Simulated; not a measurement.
A crystal relaxed with r2SCAN in a PAW code has space group Fddd:1 (No. 70) and a = 4.714 Å, b = 9.433 Å, c = 14.731 Å.

```
atom  site       x       y       z
  Si   16g  0.7500  0.7500  0.5631
  Xx   16d  0.8750  0.6250  0.8750
  Xx   16f  0.5000  0.6862  0.0000
```

The r2SCAN gap is direct at Γ: 6.40 eV. The HSE06 gap is direct at Γ: 7.59 eV. Meshes: r2SCAN 6×6×6, HSE06 4×4×4. r2SCAN's ε∞ is 2.3, 2.2 and 2.3 along x, y and z.

Q: Which element is Xx?
A. O
B. Se
C. S
D. Te

A: A. Xx is O: a 12-atom cell of SiO₂ (Fddd) from a materials database. Si has 4 O at 1.60–1.62 Å; O has 2 Si at 1.60 Å; O has 2 Si at 1.62 Å.

Calculated for a static, non-magnetic cell.

The meshes of the hybrids are coarse, so their gaps aren't converged to the digits shown.

For a response run the program warns that the ground state's bands aren't all converged, so ε∞ carries an extra error.

Timing: 7 timed runs behind this (inputs of 12 atoms) took 4.5 to 90 s of wall time each (median 22 s), on one NVIDIA H100 GPU, with 2 threads of AMD EPYC 7R13 (Zen 3). The hosts were shared, so the times are rough. The program was a development build.
